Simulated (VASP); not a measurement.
**Sr2N: equation of state with PBE**

Crystal: Sr2N.

```
Sr N
1.0
     1.92043    1.10876    6.99850
    -1.92043    1.10876    6.99850
     0.00000   -2.21752    6.99850
Sr N
2 1
Direct
  0.73170 0.73170 0.73170
  0.26830 0.26830 0.26830
  0.00000 0.00000 0.00000
```

The cell comes from a database or a generator and needn't be the stable form of this composition.

| Item | Value |
| --- | --- |
| Program | VASP 6.6.1 |
| Task | equation of state |
| Functional | PBE |
| Potentials or basis | VASP PAW PBE potentials, release 64 (Sr_sv, N) |
| Cutoff | 520 eV |
| k mesh | 8 × 8 × 8 |
| Occupations | fermi-dirac, width 0.05 eV |
| Spin | no spin polarisation |
| Further INCAR settings | ALGO = Normal; EDIFF = 1e-07; NBANDS = 20 |

```json
{
  "Equilibrium volume": "30.20 Å³/atom",
  "Bulk modulus at fixed shape and positions": "41 GPa",
  "Pressure derivative of the bulk modulus": "4.1"
}
```

Energy against volume, from the lowest point:
| volume (Å³/atom) | energy (meV/atom) |
| --- | --- |
| 28.015 | 22.64 |
| 28.612 | 11.46 |
| 29.208 | 4.21 |
| 29.804 | 0.50 |
| 30.400 | 0.00 |
| 30.996 | 2.40 |
| 31.592 | 7.41 |

All runs of the series together: 30 min on 1 thread of AMD EPYC 9R45 (Zen 5), with other jobs on the host.

Caveat: the cell was scaled at fixed shape and fractional positions, which overstates the stiffness of a crystal with free parameters, most of all of layers and chains.
